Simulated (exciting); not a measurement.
# Ti3Sn (Pm-3m) in exciting: a series of runs

One crystal, Ti3Sn, is run at these levels: LDA, LDA-HL+D2; tasks: electric field gradients, effective masses.

Program: exciting sodium. These are calculated values, not measurements. Logs are shortened: lines on timing, memory, paths and dates and some standing lists are left out, and cuts for length are marked.

**1. The crystal as given**

The structure is cubic, space group Pm-3m (No. 221). The conventional cell has a = 4.157 Å, b = 4.157 Å, c = 4.157 Å, α = 90.00°, β = 90.00°, γ = 90.00°. Sn (site symmetry m-3m) is surrounded by 12 Ti at 2.94 Å. Ti (site symmetry 4/mmm) is surrounded by 4 Sn at 2.94 Å and 8 Ti at 2.94 Å.

Measurements of this composition are mostly on another form, of space group No. 194.

**2. Electric field gradients, LDA (volume scaled by 1.15)**

Input file run_exciting.py:

```python
import subprocess
import xml.etree.ElementTree as ET
from ase.io import read
from ase.units import Bohr

atoms = read("POSCAR")
rmt = {'Sn': 2.3, 'Ti': 2.0}  # bohr
tasks = """
<groundstate do="fromscratch" ngridk="7 7 7" rgkmax="9" gmaxvr="14" lmaxapw="10" lmaxmat="10" lmaxvr="8" xctype="LDA_PW" stype="Methfessel-Paxton 2" swidth="0.00183747" nempty="26" ValenceRelativity="iora*" epsengy="1e-05" epspot="1e-05" maxscl="60" tforce="true" outputlevel="normal" findlinentype="no_search" radialgridtype="expocubic"/>
<properties>
  <EFG/>
  <mossbauer/>
</properties>
"""

root = ET.Element("input")
ET.SubElement(root, "title").text = "Ti3Sn"
structure = ET.SubElement(root, "structure", speciespath="./", tshift="false")
crystal = ET.SubElement(structure, "crystal", scale="1.0")
for vector in atoms.cell / Bohr:
    ET.SubElement(crystal, "basevect").text = " ".join(f"{x:.12f}" for x in vector)
symbols = atoms.get_chemical_symbols()
for element in dict.fromkeys(symbols):
    species = ET.SubElement(structure, "species", speciesfile=element + ".xml", rmt=str(rmt[element]))
    for symbol, position in zip(symbols, atoms.get_scaled_positions(wrap=False)):
        if symbol == element:
            ET.SubElement(species, "atom", coord=" ".join(f"{x:.12f}" for x in position))
root.extend(ET.fromstring("<tasks>" + tasks + "</tasks>"))
ET.indent(root)
ET.ElementTree(root).write("input.xml")
subprocess.run(["exciting_smp"], check=True)
```

Input file POSCAR:

```
Ti3Sn
1.0
    4.3551709713      0.0000000000      0.0000000000
    0.0000000000      4.3551709713      0.0000000000
    0.0000000000      0.0000000000      4.3551709713
Sn Ti
1 3
Direct
    0.0000000000      0.0000000000      0.0000000000
    0.0000000000      0.5000000000      0.5000000000
    0.5000000000      0.0000000000      0.5000000000
    0.5000000000      0.5000000000      0.0000000000
```

Potentials or basis: all-electron LAPW+lo, shipped species files, valence relativity iora*.

Started as:

```sh
$ OMP_NUM_THREADS=1 python run_exciting.py
```

The program printed:

```text
================================================================================
EXCITING SODIUM started
All units are atomic (Hartree, Bohr, etc.)
================================================================================

********************************************************************************
* Ground-state run starting from atomic densities                              *
********************************************************************************

++++++++++++++++++++++++++++++++++++++++++++++++++++++++++++++++++++++++++++++++
+ Starting initialization                                                      +
++++++++++++++++++++++++++++++++++++++++++++++++++++++++++++++++++++++++++++++++

 Lattice vectors (cartesian) :
      8.2300803670      0.0000000000      0.0000000000
      0.0000000000      8.2300803670      0.0000000000
      0.0000000000      0.0000000000      8.2300803670

 Reciprocal lattice vectors (cartesian) :
      0.7634415494      0.0000000000      0.0000000000
      0.0000000000      0.7634415494      0.0000000000
      0.0000000000      0.0000000000      0.7634415494

 Unit cell volume                           :     557.4580976196
 Brillouin zone volume                      :       0.4449665625

 Species :    1 (Sn)
     parameters loaded from                 :    Sn.xml
     name                                   :    tin
     nuclear charge                         :     -50.00000000
     electronic charge                      :      50.00000000
     atomic mass                            :  216395.09200000
     muffin-tin radius                      :       2.30000000
     # of radial points in muffin-tin       :     400

     atomic positions (lattice) :
       1 :   0.00000000  0.00000000  0.00000000

 Species :    2 (Ti)
     parameters loaded from                 :    Ti.xml
     name                                   :    titanium
     nuclear charge                         :     -22.00000000
     electronic charge                      :      22.00000000
     atomic mass                            :   87256.20311000
     muffin-tin radius                      :       2.00000000
     # of radial points in muffin-tin       :     350

     atomic positions (lattice) :
       1 :   0.00000000  0.50000000  0.50000000
       2 :   0.50000000  0.00000000  0.50000000
       3 :   0.50000000  0.50000000  0.00000000

 Total number of atoms per unit cell        :       4

 Spin treatment                             :    spin-unpolarised

 Number of Bravais lattice symmetries       :      48
 Number of crystal symmetries               :      48

 k-point grid                               :       7    7    7
 Total number of k-points                   :      20
 k-point set is reduced with crystal symmetries

 R^MT_min * |G+k|_max (rgkmax)              :       9.00000000
 Species with R^MT_min                      :       2 (Ti)
 Maximum |G+k| for APW functions            :       4.50000000
 Maximum |G| for potential and density      :      14.00000000

 G-vector grid sizes                        :      40    40    40
 Total number of G-vectors                  :   25725

 Maximum angular momentum used for
     APW functions                          :      10
     computing H and O matrix elements      :      10
     potential and density                  :       8
     inner part of muffin-tin               :       2

 Total nuclear charge                       :    -116.00000000
 Total electronic charge                    :     116.00000000
 Total core charge                          :      60.00000000
 Total valence charge                       :      56.00000000

 Number of empty states                     :      26
 Total number of valence states             :      55

 Maximum Hamiltonian size                   :     932
 Maximum number of plane-waves              :     876
 Total number of local-orbitals             :      56

 Exchange-correlation type                  :       3
     Perdew-Wang, Phys. Rev. B 45, 13244 (1992)

 Smearing scheme                            :    Methfessel-Paxton order 2, Phys. Rev. B 40, 3616 (1989)
 Smearing width                             :       0.00183747

 Using multisecant Broyden potential mixing

++++++++++++++++++++++++++++++++++++++++++++++++++++++++++++++++++++++++++++++++
+ Ending initialization                                                        +
++++++++++++++++++++++++++++++++++++++++++++++++++++++++++++++++++++++++++++++++

********************************************************************************
* Groundstate module started                                                   *
********************************************************************************
 Output level for this task is set to normal

++++++++++++++++++++++++++++++++++++++++++++++++++++++++++++++++++++++++++++++++
+ Self-consistent loop started                                                 +
++++++++++++++++++++++++++++++++++++++++++++++++++++++++++++++++++++++++++++++++
 Density and potential initialised from atomic data

++++++++++++++++++++++++++++++++++++++++++++++++++++++++++++++++++++++++++++++++
+ SCF iteration number :    1                                                  +
++++++++++++++++++++++++++++++++++++++++++++++++++++++++++++++++++++++++++++++++
 Total energy                               :     -8692.92902312
 _______________________________________________________________
 Fermi energy                               :         0.29581922
 Kinetic energy                             :      9080.44421771
 Coulomb energy                             :    -17493.85731484
 Exchange energy                            :      -269.35356733
 Correlation energy                         :       -10.16235865
[... 414 lines left out ...]
 RMS change in effective potential (target) :  0.652396E-09  ( 0.100000E-04)
 Absolute change in total energy   (target) :  0.195858E-05  ( 0.100000E-04)
 Charge distance                   (target) :  0.231129E-08  ( 0.100000E-04)
 Abs. change in max-nonIBS-force   (target) :   0.00000      ( 0.500000E-04)

++++++++++++++++++++++++++++++++++++++++++++++++++++++++++++++++++++++++++++++++
| Convergency criteria checked for the last 2 iterations                       +
| Convergence targets achieved. Performing final SCF iteration                 +
++++++++++++++++++++++++++++++++++++++++++++++++++++++++++++++++++++++++++++++++
 Total energy                               :     -8728.18217085
 _______________________________________________________________
 Fermi energy                               :         0.29020282
 Kinetic energy                             :      9064.46922570
 Coulomb energy                             :    -17512.18441661
 Exchange energy                            :      -270.28124024
 Correlation energy                         :       -10.18573970

 DOS at Fermi energy (states/Ha/cell)       :       170.91738897

 Electron charges :
     core                                   :        60.00000000
     core leakage                           :         0.00035968
     valence                                :        56.00000000
     interstitial                           :        10.11640612
     charge in muffin-tin spheres :
                  atom     1    Sn          :        47.48407697
                  atom     2    Ti          :        19.46650564
                  atom     3    Ti          :        19.46650564
                  atom     4    Ti          :        19.46650564
     total charge in muffin-tins            :       105.88359388
     total charge                           :       116.00000000

++++++++++++++++++++++++++++++++++++++++++++++++++++++++++++++++++++++++++++++++
+ Self-consistent loop stopped                                                 +
++++++++++++++++++++++++++++++++++++++++++++++++++++++++++++++++++++++++++++++++
 STATE.OUT is written

--------------------------------------------------------------------------------
- Writing atomic positions and forces                                          -
--------------------------------------------------------------------------------

 Atomic positions (lattice) :
 atom     1  Sn  :     0.00000000    0.00000000    0.00000000
 atom     2  Ti  :     0.00000000    0.50000000    0.50000000
 atom     3  Ti  :     0.50000000    0.00000000    0.50000000
 atom     4  Ti  :     0.50000000    0.50000000    0.00000000

 Total atomic forces including IBS (cartesian) :
 atom     1  Sn  :    -0.00000000    0.00000000   -0.00000000
 atom     2  Ti  :    -0.00000000    0.00000000    0.00000000
 atom     3  Ti  :    -0.00000000    0.00000000    0.00000000
 atom     4  Ti  :     0.00000000   -0.00000000   -0.00000000

 Atomic force components including IBS (cartesian) :
 atom     1  Sn  :     0.00000000    0.00000000    0.00000000   HF force
                 :    -0.00000000    0.00000000    0.00000000   core correction
                 :     0.00000000   -0.00000000    0.00000000   IBS correction
 atom     2  Ti  :     0.00000000    0.00000000    0.00000000   HF force
                 :     0.00000000   -0.00000000    0.00000000   core correction
                 :    -0.00000000    0.00000000    0.00000000   IBS correction
 atom     3  Ti  :     0.00000000    0.00000000    0.00000000   HF force
                 :    -0.00000000    0.00000000    0.00000000   core correction
                 :     0.00000000    0.00000000    0.00000000   IBS correction
 atom     4  Ti  :    -0.00000000    0.00000000    0.00000000   HF force
                 :    -0.00000000   -0.00000000    0.00000000   core correction
                 :     0.00000000    0.00000000   -0.00000000   IBS correction

********************************************************************************
* Groundstate module stopped                                                   *
********************************************************************************

--------------------------------------------------------------------------------
- CAUTION! Warnings have been written in file WARNING.OUT !                    -
--------------------------------------------------------------------------------
================================================================================
| EXCITING SODIUM stopped                                                      =
================================================================================
```

It took 8.1 min on 1 thread of Arm Neoverse V2, shared host; peak memory 0.22 GiB.

The run converged, but some of its settings lie outside the range that counts as converged (typed here: findlinentype = no_search; radialgridtype = expocubic), so its numbers aren't taken as properties of the crystal.

Results:

```
Band gap on the k mesh                            : none (metal or under the smearing width)
All electrons inside the program's atomic spheres : Sn 47.48; Ti 19.47 (radii Sn 2.3, Ti 2.0 bohr)
```

Caveat: the field gradient of a metal still moves by tens of percent with the k mesh; EFG.OUT prints the tensor in atomic units and with the sign opposite to the usual one.

[end of part 1 of 2]
